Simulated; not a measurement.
Theory: DFT PBE, scalar-relativistic, plane waves, PAW. All cells share a 420 eV cutoff and Γ-centred k meshes spaced at most about 0.3 Å⁻¹ (about 0.25 or finer for metals, 2π included). Collinear spin in cells that started with moments and kept them past the coarse steps, no spin elsewhere.

All energies are static (0 K, no zero-point motion). Lower structures may exist.

Problem. Which of these relaxed structures of FeCoGe is the lowest in energy?
A.

```
CELL_PARAMETERS angstrom
4.06110 0.00000 0.00000
0.00000 4.06110 0.00000
0.00000 0.00000 5.12031
ATOMIC_POSITIONS crystal
Fe 0.00000 0.00000 0.25000
Fe 0.00000 0.00000 0.75000
Co 0.00000 0.50000 0.50000
Co 0.50000 0.00000 0.00000
Ge 0.00000 0.50000 0.00000
Ge 0.50000 0.00000 0.50000
```

B.

```
CELL_PARAMETERS angstrom
4.07501 0.00000 0.00000
-2.03750 3.52906 0.00000
0.00000 0.00000 5.04360
ATOMIC_POSITIONS crystal
Fe 0.00000 0.00000 0.50000
Fe 0.00000 0.00000 0.00000
Co 0.66667 0.33333 0.25000
Co 0.33333 0.66667 0.75000
Ge 0.66667 0.33333 0.75000
Ge 0.33333 0.66667 0.25000
```

Solution. B. It has space group P6_3/mmc (No. 194); the next, A, with space group P4_2/mmc (No. 131), lies 222 meV/atom higher. Largest moments: B 2.4 μB, A 1.5 μB. Counting Ge atoms around Co and Fe (those within 1.25 times the shortest such distance or 1.15 times the sum of covalent radii, 1.27 where that leaves under three; a plus sign parts nearer from farther groups), the lowest has Fe 6, Co 5 and the next has Fe 4, Co 2+4.

The magnetic state reached may not be the lowest. The P6_3/mmc cell at 12.1 Å³/atom was relaxed from a Materials Project cell. Cells relaxed within their symmetry can be saddle points. Some types were kept out of the candidates beforehand, so the set may lack a known form.

Time and hardware: of two of the runs behind this (PBE cell relaxation; inputs of 6 atoms), the shorter took 5.8 min of wall time and the longer 14 min, on one thread of Intel Xeon Platinum 8259CL (Skylake/Cascade Lake). Launch command: `dft run input.yaml --threads 1 --pin off --max-ram 2560MiB --backend cpu --events-out ev --progress --plain --runs-dir out`. The hosts were shared, so the times are rough. The program was a development build.
